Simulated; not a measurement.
Li2HN: a ladder of calculations

Cell of run 1: a computed structure from the Materials Project (it need not be an observed phase).

Space group Pnma (No. 62); a = 7.8392, b = 3.6005, c = 4.9175 Å.

| site | Wyckoff | site symmetry | x | y | z |
| --- | --- | --- | --- | --- | --- |
| Li1 | 4c | .m. | 0.6018 | 0.2500 | 0.0357 |
| Li5 | 4c | .m. | 0.7023 | 0.2500 | 0.5900 |
| H | 4c | .m. | 0.9215 | 0.2500 | 0.1069 |
| N | 4c | .m. | 0.8525 | 0.2500 | 0.2858 |

One atom of each set is listed.

Relaxed positions (PBE, cell held):

Li1 (0.6013, 0.2500, 0.0387)
Li5 (0.7034, 0.2500, 0.5931)
H (0.9212, 0.2500, 0.1099)
N (0.8516, 0.2500, 0.2894)

All runs are DFT with the program (plane waves and PAW, scalar-relativistic unless spin–orbit coupling is named, Γ-centred meshes, Fermi–Dirac smearing where given) in this cell.

Run 1: PBE, atoms as given; 420 eV, 4×8×6 k-points, smearing 0.02 eV.
Run 2: PBE, atoms relaxed; 420 eV, 4×8×6 k-points, smearing 0.02 eV.
Run 3: r2SCAN, at the relaxed atoms; 500 eV, 4×8×6 k-points, smearing 0.02 eV.
Run 4: PBE, gradients read without the response of the cores, at the relaxed atoms; 420 eV, 4×8×6 k-points, smearing 0.02 eV.

| run | Li5 V_zz (η) | H V_zz (η) | N V_zz (η) |
| --- | --- | --- | --- |
| 1 | 0.40 (0.13) | 3.71 (0.02) | 6.03 (0.17) |
| 2 | 0.40 (0.14) | 3.60 (0.02) | 6.13 (0.16) |
| 3 | ? | ? | ? |
| 4 | 0.40 (0.14) | 3.60 (0.02) | 6.36 (0.16) |

V_zz in 10²¹ V/m²; 3 of the 4 sets of like atoms are followed.

**Question.** Estimate the row of run 3.

**Answer.** Li5: 0.41 (0.14); H: 3.60 (0.02); N: 6.62 (0.15). It lies nearest to run 4, from whose tensors on these sites it differs by 0.25 at most (largest principal value of the difference, on N). Taken one at a time, the functional (r2SCAN with its higher cutoff) moves the tensors on these sites by up to 0.49 (largest principal value of the change, on N), the response of the cores by 0.24 (N), the positions of the atoms (as given or relaxed) by 0.11 (H).

With these PAW files V_zz is typically within 2 to 3 % of all-electron values, but misses above 10 % occur on Li. In run 3 the atoms aren't at the calculated equilibrium (largest force 0.28 eV/Å).

Cost: 4 timed runs behind this (inputs of 16 atoms) took 25 to 60 s of wall time each, on one thread of Arm Neoverse V2. Launch command: `dft run input.yaml --threads 1 --pin off --max-ram 2560MiB --backend cpu --events-out ev --progress --plain --runs-dir out`. The hosts were shared, and the program was a development build.
